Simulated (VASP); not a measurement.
Wanted: the native input for a VASP 6.6.1 run.

| Quantity | Value |
| --- | --- |
| Task | single point |
| Functional | PBE |
| Potentials or basis | VASP PAW PBE potentials, release 64 (Tl_d_GW, Cl_GW) |
| Cutoff | 400 eV |
| k mesh | 3 × 3 × 3 |
| Occupations | gaussian, width 0.02 eV |
| Spin | no spin polarisation |
| Further INCAR settings | ALGO = Fast; EDIFF = 1e-06 |

The structure of TlCl lies in POSCAR:

```
TlCl
1.0
    0.0000000000      3.2195507644      3.2195507644
    3.2195507644      0.0000000000      3.2195507644
    3.2195507644      3.2195507644      0.0000000000
Tl Cl
1 1
Direct
    0.0000000000      0.0000000000      0.0000000000
    0.5000000000      0.5000000000      0.5000000000
```

The cell comes from a database or a generator and needn't be the stable form of this composition.

These files were run (other wordings do the same):

INCAR

```
SYSTEM = TlCl
PREC = Accurate
ENCUT = 400
EDIFF = 1E-6
ISMEAR = 0
SIGMA = 0.02
LREAL = .FALSE.
LASPH = .TRUE.
NELM = 100
ALGO = Fast
ISIF = 2
LWAVE = .FALSE.
LCHARG = .TRUE.
GGA = PE
LELF = .TRUE.
LVHAR = .TRUE.
```

KPOINTS

```
Automatic mesh
0
G
  3 3 3
  0 0 0
```

Potentials or basis: VASP PAW PBE potentials, release 64 (Tl_d_GW, Cl_GW).

Command:

```console
$ cat potpaw_PBE.64/Tl_d_GW/POTCAR potpaw_PBE.64/Cl_GW/POTCAR > POTCAR
$ mpirun -np 1 vasp_std > vasp.out
```

Results of the run:

```json
{"Pressure": "0.3 GPa", "Band gap on the k mesh": "3.82 eV, direct"}
```

Caveat: the k mesh is coarse (spacing up to 0.56 Å⁻¹), so the values aren't converged; spin-orbit coupling is left out, which as a rule narrows the gap of such compounds by several tenths of an eV; an odd mesh through Γ misses points on the zone boundary, where band edges often lie.

Run time: 4.6 s on 1 thread of AMD EPYC 9R45 96-Core Processor (Zen 5) (shared host), peak memory 0.14 GiB.
